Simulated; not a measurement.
Runs of the program on Ir. Symmetry: P6_3/mmc, No. 194, hexagonal system. The conventional cell has a = 2.751 Å, b = 2.751 Å, c = 4.462 Å, α = 90.00°, β = 90.00°, γ = 120.00°. Ir (site symmetry -6m2) has 12 Ir at 2.74 to 2.75 Å as nearest neighbours. This isn't the form of Ir at room conditions, which is fcc.

```csv
task,level,potentials or basis,spin,cell,k mesh,cutoff (eV),basis error allowed,pressure (GPa)
band structure,r2SCAN,"all-electron LAPW, scalar-relativistic",off,as given,11 × 11 × 6,277,0.001 eV/atom,-8.5
relaxation of cell and atoms,LDA,"all-electron LAPW, relativistic spinors","SOC, no magnetisation",relaxed,8 × 8 × 5,-,0.001 eV/atom,0.0
band structure,PBEsol,"all-electron LAPW, scalar-relativistic",off,as given,8 × 8 × 4,277,0.001 eV/atom,-12.1
band structure,LDA,"all-electron LAPW, scalar-relativistic",off,as given,8 × 8 × 5,277,0.001 eV/atom,(a)
```

Alike in all rows: smearing fermi-dirac 0.05 eV.

Task: Fill in the values left out.

Result: (a) -17.0.

Caveats: the k mesh is thin for a metal, which can move the energy by tens of meV per atom (some runs).

Not every run made on this cell is shown here.

Timing: 4 timed runs behind this (inputs of 2 atoms) took 32 s to 9.1 min of wall time each, on one thread of various Arm Neoverse and Intel Xeon processors. The hosts were shared with other jobs. The program was a development build.
